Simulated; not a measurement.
Wanted: the native input for a run.

| Item | Value |
| --- | --- |
| Task | relaxation of cell and atoms |
| Functional | PBEsol |
| Potentials or basis | built-in PAW |
| Cutoff | 420 eV (not typed: the program's choice for these potentials) |
| k mesh | 11 × 11 × 6 |
| Occupations | fermi-dirac, width 0.05 eV |
| Spin | collinear spin, ferromagnetic start |
| Starting moments | [1.0, 0.0, 0.0] μB |
| Target pressure | 30 GPa |
| Target pressure (GPa) | 30 |

The system is NiO2.

```xyz
3
Lattice="2.7988 0.0000 0.0000 -1.3994 2.4238 0.0000 0.0000 0.0000 4.6183" Properties=species:S:1:pos:R:3 pbc="T T T"
Ni    0.0000    0.0000    2.3091
O     0.0000    1.6159    1.3576
O     1.3994    0.8079    3.2607
```

The cell comes from a database or a generator and needn't be the stable form of this composition.

One way to write it, as run:

input.yaml

```yaml
crystal:
  lattice:
    - [2.798781865, 0.0, 0.0]
    - [-1.3993909325, 2.4238161948, 0.0]
    - [0.0, 0.0, 4.618273]
  atoms:
    - { symbol: Ni, position: [0.0, 0.0, 0.5], spin: 1.0 }
    - { symbol: O, position: [0.3333333333, 0.6666666667, 0.293961] }
    - { symbol: O, position: [0.6666666667, 0.3333333333, 0.706039] }
hamiltonian:
  xc: pbesol
  pseudopotentials: { kind: paw }
magnetization:
  spin_polarized: true
kpoints:
  mp_grid: { grid: [11, 11, 6] }
scf:
  occupations: { method: fermi_dirac, width: 0.05 }
output:
  forces: true
  stress: true
  eigenvalues: true
  write_density: true
  write_potential: true
  elf: true
  volumetric_format: npy
relax:
  f_tol: 0.01
  max_steps: 40
  cell: { stress_tol: 0.05, p_target: 30.0 }
```

Potentials or basis: built-in PAW.

Launch:

```bash
$ dft run input.yaml --threads 2 --pin off --max-ram 5632MiB --backend cpu --events-out ev --progress --plain --runs-dir out
```

Results of the run:

| Property | Result |
| --- | --- |
| Relaxed volume | 7.72 Å³/atom |
| Relaxed cell | a = 2.723 Å, b = 2.723 Å, c = 3.607 Å, α = 90.00°, β = 90.00°, γ = 120.00° |
| Space group after relaxing (to 0.05 Å) | P-3m1 (No. 164) |
| Energy change on relaxing (the enthalpy is what falls) | +137.8 meV/atom |
| Ionic steps | 13 |
| Pressure after relaxing | 30.0 GPa |
| Band gap on the k mesh | 0.53 eV, indirect (least direct gap 0.81 eV) |
| Net moment | 0.00 μB per cell |
| Absolute moment | 0.00 μB per cell |

Caveat: the volume moved by over 15 %; odd divisions of the mesh miss points on the zone boundary, where band edges often lie, so the gap on the mesh can be too wide; the plane-wave basis is chosen anew once the cell has moved, so the energies of steps on either side of that aren't comparable; the pressure holds a Pulay correction of +1.3 GPa for the finite cutoff; the PAW data sets come from PBE, with cores solved anew for the run's functional, which leaves a small shift of forces and pressure; the starting moments weren't kept.

It took 40 s on 2 threads of AMD EPYC 7R43 64-Core Processor (Zen 3), on a shared host, peak memory 0.44 GiB.
